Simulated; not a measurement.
Calculated ¹⁷O NMR of the central transition for SiO2

Cell: a Materials Project structure (computed, not necessarily an observed phase), its atoms then relaxed with PBE in this cell.

```cif
data_structure
_symmetry_space_group_name_H-M 'P 1'
_symmetry_Int_Tables_number 1
_cell_length_a 4.9308
_cell_length_b 8.1797
_cell_length_c 5.0051
_cell_angle_alpha 90.000
_cell_angle_beta 118.368
_cell_angle_gamma 90.000
_cell_volume 177.63
loop_
_atom_site_label
_atom_site_type_symbol
_atom_site_fract_x
_atom_site_fract_y
_atom_site_fract_z
_atom_site_occupancy
Si1 Si 0.57348 0.93803 0.34443 1
Si2 Si 0.75404 0.56344 0.31040 1
Si3 Si 0.42652 0.43803 0.65557 1
Si4 Si 0.24596 0.06344 0.68960 1
O5 O 0.44696 0.94366 0.59087 1
O6 O 0.64926 0.75072 0.30466 1
O7 O 0.11990 0.55032 0.54650 1
O8 O 0.69642 0.50893 0.97530 1
O9 O 0.55304 0.44366 0.40913 1
O10 O 0.35074 0.25072 0.69534 1
O11 O 0.88010 0.05032 0.45350 1
O12 O 0.30358 0.00893 0.02470 1
```

Atoms are numbered from 1 in the order listed; like atoms form one site, named after its first atom.

Method: Kohn–Sham DFT, PBE, plane waves and PAW (field gradients read without the response of the frozen cores, which leaves them typically 4 to 6 % off), scalar-relativistic, 420 eV cutoff, Γ-centred 5×3×5 k-points, Fermi–Dirac smearing 0.02 eV.

¹⁷O has I = 5/2 and Q = -25.58 mb (Pyykkö 2018); at 11.7 T its Larmor frequency is ν₀ = 67.6 MHz. Only the quadrupole interaction is simulated: positions count from each site's isotropic chemical shift, and shift anisotropy, dipolar and J coupling are left out.

(1) What does the ¹⁷O spectrum (static powder) show for each site?

Answers

(1) 

```csv
site,first shell,C_Q (MHz),η,P_Q (MHz),δ_QIS (ppm),breadth (kHz)
O5,"2 Si at 1.63 Å, angle 139°",-5.88,0.26,5.95,-46.5,19.7
O6,"2 Si at 1.61 Å, angle 173°",-6.69,0.04,6.70,-58.9,21.4
O7,"2 Si at 1.62–1.63 Å, angle 145°",-6.11,0.19,6.14,-49.6,20.2
O8,"2 Si at 1.62–1.63 Å, angle 141°",-5.92,0.25,5.98,-47.1,19.8
```

δ_QIS = −(ν_Q²/30ν₀²)[I(I+1) − 3/4](1 + η²/3) × 10⁶ ppm with ν_Q = 3|C_Q|/[2I(2I−1)]; it falls as 1/B₀² in ppm, and the breadth as 1/B₀ in kHz.

At O5, O7 and O8 V_zz runs parallel to the line that joins its two neighbours (within 1°) in each case. At O6 V_zz points along the line of its two bonds (within 1°).

Time and hardware: the run behind this (12 atoms in its input) took 44 s on one thread of Intel Xeon Platinum 8488C (Sapphire Rapids), with a peak memory of 0.54 GiB. Launch command: `dft run input.yaml --threads 1 --pin off --max-ram 3072MiB --backend cpu --events-out ev --progress --plain --runs-dir out`. The host was shared with other jobs. The program was a development build.
